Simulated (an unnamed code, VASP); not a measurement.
## C in two plane-wave programs

One calculation is typed for both programs; each brings its own data sets. How far apart do they land? The cell is taken from a series of runs on this material, whose earlier steps may have relaxed, scaled, displaced or heated it; both programs get it as it stands.

Calculated with the unnamed code; plane waves, with VASP 6.6.1 beside it; PBE with D4.

### Step 1. The structure

Symmetry: Fd-3m, No. 227, cubic system. The conventional cell has a = 3.567 Å, b = 3.567 Å, c = 3.567 Å, α = 90.00°, β = 90.00°, γ = 90.00°. Nearest to C lie 4 C at 1.54 Å.

Structure file:

```cif
data_structure
_symmetry_space_group_name_H-M 'P 1'
_symmetry_Int_Tables_number 1
_cell_length_a 2.5220
_cell_length_b 2.5220
_cell_length_c 2.5220
_cell_angle_alpha 60.000
_cell_angle_beta 60.000
_cell_angle_gamma 60.000
_cell_volume 11.34
loop_
_atom_site_label
_atom_site_type_symbol
_atom_site_fract_x
_atom_site_fract_y
_atom_site_fract_z
_atom_site_occupancy
C1 C 0.75000 0.75000 0.75000 1
C2 C 0.50000 0.50000 0.50000 1
```

### Step 2. VASP: relaxation of cell and atoms, PBE with D4

The relaxed volume is the usual yardstick between codes: in a stiff, nearly cubic crystal its relative difference is about their pressure difference at one cell divided by the bulk modulus.

Lines of VASP's logs that name or quote its potential files are left out.

INCAR reads:

```
SYSTEM = C
PREC = Accurate
ENCUT = 600
EDIFF = 1E-07
NELM = 120
ISMEAR = -1
SIGMA = 0.05
LREAL = .FALSE.
ALGO = Normal
GGA = PE
IVDW = 13
NBANDS = 10
LORBIT = 11
LWAVE = .FALSE.
LCHARG = .FALSE.
ISIF = 3
IBRION = 2
NSW = 80
EDIFFG = -0.005
LASPH = .TRUE.
GGA_COMPAT = .FALSE.
NELMIN = 4
EFERMI = MIDGAP
```

POSCAR reads:

```
C
1.0
    0.0000000000      1.7833180000      1.7833180000
    1.7833180000      0.0000000000      1.7833180000
    1.7833180000      1.7833180000      0.0000000000
C
2
Direct
    0.7500000000      0.7500000000      0.7500000000
    0.5000000000      0.5000000000      0.5000000000
```

KPOINTS reads:

```
Automatic mesh
0
Gamma
16 16 16
0 0 0
```

PAW data sets: C (PBE family, release 64).

Command:

```sh
$ mpirun -np 1 vasp_std
```

Numbers of over 12 decimals in the logs are rounded to 6 here.

The program printed:

```text
[banner, memory and clock lines left out]
running    1 mpi-ranks, on    1 nodes
 distrk:  each k-point on    1 cores,    1 groups
 distr:  one band on    1 cores,    1 groups

 POSCAR found type information on POSCAR C
 POSCAR found :  1 types and       2 ions
 LDA part: xc-table for (Slater+PW92), standard interpolation
 POSCAR, INCAR and KPOINTS ok, starting setup
 FFT: planning ... GRIDC
 FFT: planning ... GRID_SOFT
 FFT: planning ... GRID
 WAVECAR not read
 entering main loop
       N       E                     dE             d eps       ncg     rms          rms(c)
DAV:   1     0.279814908570E+01    0.27981E+01   -0.52907E+03  3040   0.865E+02
DAV:   2    -0.184440221249E+02   -0.21242E+02   -0.20510E+02  4010   0.138E+02
DAV:   3    -0.188270559402E+02   -0.38303E+00   -0.38203E+00  3444   0.148E+01
DAV:   4    -0.188278323321E+02   -0.77639E-03   -0.77634E-03  3220   0.769E-01
DAV:   5    -0.188278332789E+02   -0.94676E-06   -0.94676E-06  3266   0.262E-02    0.553E+00
DAV:   6    -0.183493044288E+02    0.47853E+00   -0.26666E-01  3022   0.387E+00    0.330E+00
DAV:   7    -0.181882583642E+02    0.16105E+00   -0.32225E-01  3194   0.432E+00    0.751E-01
DAV:   8    -0.181899985788E+02   -0.17402E-02   -0.78321E-03  3002   0.716E-01    0.433E-02
DAV:   9    -0.181900323673E+02   -0.33788E-04   -0.64811E-05  3616   0.691E-02    0.235E-02
DAV:  10    -0.181900522716E+02   -0.19904E-04   -0.15780E-05  3014   0.383E-02    0.498E-03
DAV:  11    -0.181900523102E+02   -0.38544E-07   -0.20412E-07  3704   0.445E-03
   1 F= -.18616369E+02 E0= -.18616369E+02  d E =-.186164E+02
 curvature:   0.00 expect dE= 0.000E+00 dE for cont linesearch  0.000E+00
 trial: gam= 0.00000 g(F)=  0.397E-47 g(S)=  0.435E-02 ort = 0.000E+00 (trialstep = 0.100E+01)
 search vector abs. value=  0.435E-02
 bond charge predicted
       N       E                     dE             d eps       ncg     rms          rms(c)
DAV:   1    -0.181841988987E+02    0.58534E-02   -0.87626E-02  3114   0.263E+00    0.272E-01
DAV:   2    -0.181832242261E+02    0.97467E-03   -0.10404E-03  3126   0.280E-01    0.152E-01
DAV:   3    -0.181828151877E+02    0.40904E-03   -0.66044E-04  3096   0.189E-01    0.214E-02
DAV:   4    -0.181828151218E+02    0.65827E-07   -0.82507E-06  3122   0.277E-02    0.174E-02
DAV:   5    -0.181828145632E+02    0.55865E-06   -0.46478E-07  3094   0.755E-03    0.151E-03
DAV:   6    -0.181828147302E+02   -0.16704E-06   -0.11787E-08  1542   0.124E-03    0.897E-04
DAV:   7    -0.181828147411E+02   -0.10906E-07   -0.12105E-09  1482   0.344E-04
   2 F= -.18615835E+02 E0= -.18615835E+02  d E =0.533158E-03
 trial-energy change:    0.000533  1 .order    0.000568   -0.004351    0.005487
 step:   0.4475(harm=  0.4423)  dis= 0.00000  next Energy=   -18.617345 (dE=-0.977E-03)
 bond charge predicted
       N       E                     dE             d eps       ncg     rms          rms(c)
DAV:   1    -0.181884786152E+02   -0.56639E-02   -0.26581E-02  3108   0.144E+00    0.150E-01
DAV:   2    -0.181881798965E+02    0.29872E-03   -0.31306E-04  3110   0.153E-01    0.841E-02
DAV:   3    -0.181880502391E+02    0.12966E-03   -0.20071E-04  3092   0.104E-01    0.115E-02
DAV:   4    -0.181880498626E+02    0.37646E-06   -0.25605E-06  3120   0.154E-02    0.941E-03
DAV:   5    -0.181880489992E+02    0.86338E-06   -0.14192E-07  3042   0.416E-03    0.867E-04
DAV:   6    -0.181880488950E+02    0.10419E-06   -0.39039E-09  1478   0.719E-04    0.503E-04
DAV:   7    -0.181880488849E+02    0.10145E-07   -0.36908E-10  1454   0.190E-04
   3 F= -.18617349E+02 E0= -.18617349E+02  d E =-.980518E-03
 curvature:  -0.22 expect dE=-0.388E-08 dE for cont linesearch -0.388E-08
 trial: gam= 0.00000 g(F)=  0.478E-47 g(S)=  0.175E-07 ort =-0.874E-05 (trialstep = 0.890E+00)
 search vector abs. value=  0.176E-07
 reached required accuracy - stopping structural energy minimisation
```

OUTCAR, selected parts (step 2):

```text
ion  position               nearest neighbor table
   1  0.750  0.750  0.750-   2 1.54   2 1.54   2 1.54   2 1.54
   2  0.500  0.500  0.500-   1 1.54   1 1.54   1 1.54   1 1.54

  LATTYP: Found a face centered cubic cell.
 ALAT       =     3.5666360000

 Subroutine GETGRP returns: Found 48 space group operations
 (whereof 24 operations were pure point group operations)

The static configuration has the point symmetry T_d .
 The point group associated with its full space group is O_h .

 Found    145 irreducible k-points:

   k-points           NKPTS =    145   k-points in BZ     NKDIM =    145   number of bands    NBANDS=     10

   dimension x,y,z NGX =    20 NGY =   20 NGZ =   20
   dimension x,y,z NGXF=    40 NGYF=   40 NGZF=   40

   ENCUT  =  600.0 eV  44.10 Ry    6.64 a.u.   5.04  5.04  5.04*2*pi/ulx,y,z

   NELECT =       8.0000    total number of electrons

 k-points in reciprocal lattice and weights: Automatic mesh
   0.00000000  0.00000000  0.00000000       0.000
   0.06250000  0.00000000  0.00000000       0.002
   0.12500000  0.00000000  0.00000000       0.002
   0.18750000  0.00000000  0.00000000       0.002
   0.25000000  0.00000000  0.00000000       0.002
   0.31250000  0.00000000  0.00000000       0.002
   0.37500000  0.00000000  0.00000000       0.002
   0.43750000  0.00000000  0.00000000       0.002
   0.50000000  0.00000000  0.00000000       0.001
[...]
-0.31250000  0.50000000  0.18750000       0.003
  -0.25000000  0.50000000  0.25000000       0.001

 average (electrostatic) potential at core
       1 -45.2704       2 -45.2704

 E-fermi :  11.9203

 k-point     1 :       0.0000    0.0000    0.0000
  band No.  band energies     occupation
      1     -11.7397      2.00000
      2       9.8451      2.00000
      3       9.8451      2.00000
      4       9.8451      2.00000
      5      15.4575      0.00000
      6      15.4575      0.00000
      7      15.4575      0.00000
      8      23.3611      0.00000
      9      29.2435      0.00000
    ...

 k-point     2 :       0.0625    0.0000    0.0000
  band No.  band energies     occupation
      1     -11.6310      2.00000
      2       9.1073      2.00000
      3       9.6541      2.00000
      4       9.6541      2.00000
      5      15.7071      0.00000
      6      15.7071      0.00000
      7      15.9066      0.00000
      8      23.4505      0.00000
      9      29.4302      0.00000
    ...

 k-point     3 :       0.1250    0.0000    0.0000
  band No.  band energies     occupation
      1     -11.3053      2.00000
      2       7.4152      2.00000
      3       9.1870      2.00000
      4       9.1870      2.00000
      5      16.3230      0.00000
      6      16.3230      0.00000
      7      16.7618      0.00000
      8      23.7144      0.00000
      9      29.8947      0.00000
    ...

  DFT-D4 for vdW energy calculation

  Edisp (eV):   -0.42930

  Total       0.00049     0.00049     0.00049    -0.00000    -0.00000     0.00000
  in kB       0.07009     0.07009     0.07009    -0.00000    -0.00000     0.00000
  external pressure =        0.07 kB  Pullay stress =        0.00 kB

  energy-cutoff  :      600.00
  volume of cell :       11.25
      direct lattice vectors                 reciprocal lattice vectors
    -0.000000000  1.778597638  1.778597638    -0.281120355  0.281120355  0.281120355
     1.778597638 -0.000000000  1.778597638     0.281120355 -0.281120355  0.281120355
     1.778597638  1.778597638 -0.000000000     0.281120355  0.281120355 -0.281120355

 POSITION                                       TOTAL-FORCE (eV/Angst)
 -----------------------------------------------------------------------------------
      2.66790      2.66790      2.66790         0.000000      0.000000      0.000000
      1.77860      1.77860      1.77860        -0.000000     -0.000000     -0.000000
 -----------------------------------------------------------------------------------
    total drift:                                0.000000     -0.000000      0.000000

  FREE ENERGIE OF THE ION-ELECTRON SYSTEM (eV)
  ---------------------------------------------------
  free  energy   TOTEN  =       -18.6173490537 eV

  energy  without entropy=      -18.6173490537  energy(sigma->0) =      -18.61734905

 reached required accuracy - stopping structural energy minimisation

 total charge
# of ion       s       p       d       tot
------------------------------------------
    1        0.829   1.757   0.000   2.586
    2        0.829   1.757   0.000   2.586
--------------------------------------------------
tot          1.657   3.514   0.000   5.172

[... 3 further parts left out ...]
```

### Step 3. The unnamed code: relaxation of cell and atoms, PBE with D4

The unnamed code runs on its default PAW (the set named soft_2) files.

The same cell, functional, mesh and smearing now go to the unnamed code, which takes its cutoff from its data sets.

input.yaml reads:

```yaml
crystal:
  lattice:
    - [0.0, 1.783318, 1.783318]
    - [1.783318, 0.0, 1.783318]
    - [1.783318, 1.783318, 0.0]
  atoms:
    - { symbol: C, position: [0.75, 0.75, 0.75] }
    - { symbol: C, position: [0.5, 0.5, 0.5] }
kpoints:
  mp_grid: { grid: [16, 16, 16] }
scf:
  occupations: { method: fermi_dirac, width: 0.05 }
hamiltonian:
  xc: pbe
  pseudopotentials: { kind: paw }
  dispersion: d4
relax:
  f_tol: 0.01
  max_steps: 60
  cell: { stress_tol: 0.02 }
output:
  forces: true
  stress: true
```

Command:

```sh
$ dft run input.yaml --threads 4 --pin off --max-ram 8192MiB --backend cpu --events-out ev --progress --plain --runs-dir out
```

The program printed:

```text
Engine: dft, x86_64-unknown-linux-gnu
Pseudopotentials: kind: paw
Pseudopotential: C, paw, valence charge 4, recommended cutoff 420 eV (normal), C.paw
Functional definition: PBE
  parameter kappa = 0.804
  parameter beta = 0.066725
  exchange = pbe_x(kappa = kappa, mu = beta*pi^2/3)
  correlation = pbe_c(beta = beta)
Crystal: 2 atoms, lattice volume = 11.343 Å³
Basis set: ecut = 420 eV, 229 PW (Γ), exchange–correlation on 36×36×36 points (8 copies of the dense FFT grid, shifted against one another)
Bands: 8, of which v1, the nominal top of the filled ones, is band 4 counted from 1 (3 counted from 0)
Symmetry: 48 space group operations
Space group: Fd-3m (ITA 227), of the structure as read, at distance tolerance 2.2e-5 Å
k-points: 145 of 4096
Non-local potential: C, projectors of the file, l = 0: 2, l = 1: 2, l = 2: 1
PAW form: soft (Blöchl's): semilocal exchange-correlation on the pseudo side does not see the compensation charge
PAW one-centre angular grid: C, 110 points (default); XC on 64 Gauss nodes
Initial density: superposition of atomic densities (neutral atoms: chi_scale 0, normalization atom), corrected by the library's trained network
Initial wavefunctions: pseudopotential atomic-orbital guess
Functional: x = pbe(κ = 0.804, μ = 0.219515), c = pbe(β = 0.066725)
SCF iter   1: F=—  HF=-502.041740 eV  |F-HF|=—  |Δ(HF+E_count)|=         —  Δρ=1.76e-3  dr2=9.07e-5  ethr=1.77e-3  ⟨swp⟩=4.6  Hψ=7489  notcnv=0
preconditioner: auto → none  [insulator: Δε(μ)=4.149 eV  Ē_g=19.633 eV  σ=0.050 eV  W_gap=1.00  n_scr=0 (ndim 8)  ℏωp=31.2 eV  f_vac=0.000  D(μ)=0.00/eV (n_scr^D=0)  ε∞_Penn≈3.5]
SCF iter   2: F=—  HF=-502.041855 eV  |F-HF|=—  |Δ(HF+E_count)|=   1.15e-4  Δρ=9.04e-4  dr2=2.51e-5  ethr=1.13e-6  ⟨swp⟩=2.0  Hψ=2846  notcnv=0
SCF iter   3: F=—  HF=-502.041907 eV  |F-HF|=—  |Δ(HF+E_count)|=   5.24e-5  Δρ=1.39e-4  dr2=1.41e-6  ethr=3.14e-7  ⟨swp⟩=2.1  Hψ=1720  notcnv=0
SCF iter   4: F=—  HF=-502.041907 eV  |F-HF|=—  |Δ(HF+E_count)|=   4.68e-7  Δρ=6.32e-5  dr2=2.56e-7  ethr=1.76e-8  ⟨swp⟩=1.1  Hψ=1203  notcnv=0
iter 5 did not close the SCF: its close was put off for the readings that it lacked (scf_convergence_deferred on its scf_iter line)
SCF iter   5: F=-502.041906 eV  HF=-502.041906 eV  |F-HF|=1.50e-10  |Δ(HF+E_count)|=   3.30e-8  Δρ=4.95e-6  dr2=1.20e-9  ethr=3.20e-9  ⟨swp⟩=2.4  Hψ=1724  notcnv=0
SCF iter   6: F=-502.041906 eV  HF=-502.041906 eV  |F-HF|=7.28e-12  |Δ(HF+E_count)|=  5.72e-11  Δρ=5.82e-7  dr2=1.20e-11  ethr=1.50e-11  ⟨swp⟩=1.3  Hψ=3491  notcnv=0
SCF 1 converged in 6 iterations: F = -502.041906 eV  dr2 = 1.20e-11
  greatest PAW one-centre occupation: 0.644 electrons in one spin orbital (limit 2), on the C atom at site 1 (counted from 0), in its partial waves of l = 0
relax step   1: F+E_penalty+E_count = -502.04190649 eV  Δ(F+E_penalty+E_count) = +0.000e0 eV  max|allowed force component| = 1.966e-17 eV/Å  Δτ_max = 0.0000 Å  P = -3.467 GPa  Ω = 11.343 Å³  (6 SCF iters, dr2 threshold 1.00e-7 eV, accepted)
[...]
relax step   4: F+E_penalty+E_count = -502.04290173 eV  Δ(F+E_penalty+E_count) = +5.309e-4 eV  max|allowed force component| = 5.204e-17 eV/Å  Δτ_max = 0.0000 Å  P = -0.070 GPa  Ω = 11.255 Å³  stress off target by 7.03e-2 GPa  SCF on the basis re-selected at this cell (its energy is not comparable with the rows above)  (8 SCF iters)
[...]
relax step   5: F+E_penalty+E_count = -502.04291342 eV  Δ(F+E_penalty+E_count) = -1.170e-5 eV  max|allowed force component| = 8.327e-17 eV/Å  Δτ_max = 0.0000 Å  P = -0.000 GPa  Ω = 11.253 Å³  energy of the carried Pulay correction = +1.131e-5 eV  (7 SCF iters, accepted)
[...]
relax step   6: F+E_penalty+E_count = -502.04291342 eV  Δ(F+E_penalty+E_count) = +2.274e-13 eV  max|allowed force component| = 9.252e-17 eV/Å  Δτ_max = 0.0000 Å  P = -0.001 GPa  Ω = 11.253 Å³  stress off target by 9.27e-4 GPa  SCF on the basis re-selected at this cell (its energy is not comparable with the rows above)  (7 SCF iters)
basis re-selected at this cell: Δ(F+E_penalty+E_count) = +2.274e-13 eV, ΔP = -0.000 GPa vs the last step (what re-selecting the basis moved, of the pressure what is left beyond the Pulay correction that the steps carried, after the strain that the cell walked since its last selection, with what the two solves' SCF thresholds leave and, on support functions, any second-order correction that the steps lacked; it is no  [...]
SCF converged after 7 iterations
Free energy (F): -502.042913 eV
Harris-Foulkes:  -502.042913 eV  (|F-HF|=5.68e-14)
Internal energy: -502.042913 eV  (E = F + TS)
E sigma→0 (E₀):  -502.042913 eV
Fermi energy:    15.521296 eV
--- Per-component energies (eV) ---
  E_band       = 35.472693
  E_kinetic    = 185.091095
  E_local      = -121.814378  (includes V_loc(G=0)·N_el)
  E_nonlocal   = 53.415324
  E_hartree    = 26.656413
  E_xc         = -97.575526
  E_vxc        = -121.146463  (∫ρ·V_xc dr)
  E_paw        = -198.492426  (= ΣΔE_a)
  E_vpaw       = -13.385728  (= ΣTr[D̂ρ^β])
  E_aug_tail   = 0.000017  (compensation charges beyond the density's cutoff)
  E_ewald      = -348.894038
  E_disp       = -0.429394  (pairwise vdW)
  E_smearing   = -0.000000  (= −TS)
  E_closure    = 0.000000  (closes the sum)
  Σ components = -502.042913   (vs F -502.042913, Δ=0.00e0)
--- Forces (eV/Å), atoms counted from 1 ---
  atom   1  C     -0.00000000    -0.00000000     0.00000000
  atom   2  C      0.00000000     0.00000000     0.00000000
  max |Σ_I F_I| component: 1.85e-16 eV/Å
--- Stress (GPa, compression-positive) ---
       -0.000927      -0.000000      -0.000000
       -0.000000      -0.000927      -0.000000
       -0.000000      -0.000000      -0.000927
  P = ⅓ Tr σ = -0.0009 GPa (-0.009 kbar)
--- Relaxed structure (4 steps of the walk, 4 accepted, 2 SCFs on fresh bases) ---
  F+E_penalty+E_count = -502.04291342 eV   max|allowed force component| = 9.252e-17 eV/Å   (the final SCF, on the basis selected at the relaxed cell)
  cell:  # Å, volume = 11.2530 Å³
    - [0, 1.778603, 1.778603]
    - [1.778603, 0, 1.778603]
    - [1.778603, 1.778603, 0]
  atoms:
    - { symbol: C, position: [0.75, 0.75, 0.75] }
    - { symbol: C, position: [0.5, 0.5, 0.5] }
```

Wall time 6.1 s (4 threads of Intel Xeon at 2.70GHz, shared host); peak memory 0.32 GiB.

### Step 4. Comparison

Known differences besides the potentials themselves: the cutoff is 420 eV in the unnamed code and 600 eV in VASP; the unnamed code adds a Pulay correction to the stress that steers its cell, VASP none. Total energies have different zeros and are not compared.

The two programs side by side:

```csv
quantity,unnamed code,VASP,difference
volume (Å³),11.25,11.25,+0.00 %
"edge a after relaxation, in the typed setting (Å)",2.515,2.515,+0.00 %
```

### Step 5. What came out

- difference in volume (relaxation of cell and atoms, PBE with D4): 8.0e-4 %

The difference in volume is 8.0e-4 % (relaxation of cell and atoms, PBE with D4), within the 1.2 % picked in this series as the mark of a large difference, as far as the stopping tolerances let one tell. Such differences can come from data sets, numerical settings and the points named under the comparisons, not from the functional's error against experiment.

[Lines on the potential files, build, host, timing and source positions are cut from VASP's logs without a mark.]

[Logs are printed without paths, hosts, clocks, repeated set-up lines and the standing remarks that a program may print on its own settings, such as how far it seeks lower states.]

[Hosts, paths, dates, database ids (printed as entryN), source tags and the programs' standing remarks are cut or masked in the printed files.]

[VASP runs that did not converge can be left out without a line of their own.]
